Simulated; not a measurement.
**Cd2TeSe: computed properties**

These are results of DFT r2SCAN, scalar-relativistic, plane waves, PAW, not measurements.

Cutoff 500 eV; k points 6×6×4 on the computed 4-atom cell (Γ-centred); Gaussian smearing, width 0.02 eV; no spin polarisation.

The structure is relaxed at this level of theory with its symmetry kept. Whether it is the stable form of this composition wasn't checked.

```xyz
4
Lattice="4.4961 0.0000 0.0000 0.0000 4.4961 0.0000 0.0000 0.0000 6.3219" Properties=species:S:1:pos:R:3 pbc="T T T"
Cd    2.2480    0.0000    4.8542
Cd    0.0000    2.2480    1.4677
Te    0.0000    0.0000    3.1609
Se    2.2480    2.2480    0.0000
```

```
Space group                                                                                                                                 : P-4m2 (No. 115)
Volume per atom                                                                                                                             : 215.6 bohr³
Formation energy from the elements' standard states (uncorrected)                                                                           : -0.651 eV/atom
Generalised Kohn–Sham band gap                                                                                                              : 0.92 eV, direct at Γ
Löwdin character of the top 1 eV of the valence band                                                                                        : Te 5p 63 %, Se 4p 28 %
Löwdin character of the lowest 1 eV of the conduction band                                                                                  : Cd 5s 55 %, Te 5p 11 %, Se 4p 11 %, Te 5s 8 %, Se 4s 8 %, unprojected 8 %
Electron masses at the edge by Cartesian direction of the standard setting (m_e; degenerate bands sorted by energy; no spin-orbit coupling) : x: 0.090; y: 0.090; z: 0.088
Hole masses at the edge by Cartesian direction of the standard setting (m_e; degenerate bands sorted by energy; no spin-orbit coupling)     : x: 3.5, 0.081; y: 3.5, 0.081; z: 0.67, 0.67
Bader charges (e)                                                                                                                           : Cd (2 in the cell) 0.72, Te (1 in the cell) -0.62, Se (1 in the cell) -0.82
```

Spin-orbit coupling is left out, which matters for the bands of heavy elements.

Cost: 3 runs of about 11 core-minutes in all, on Arm Neoverse N1 (shared hosts).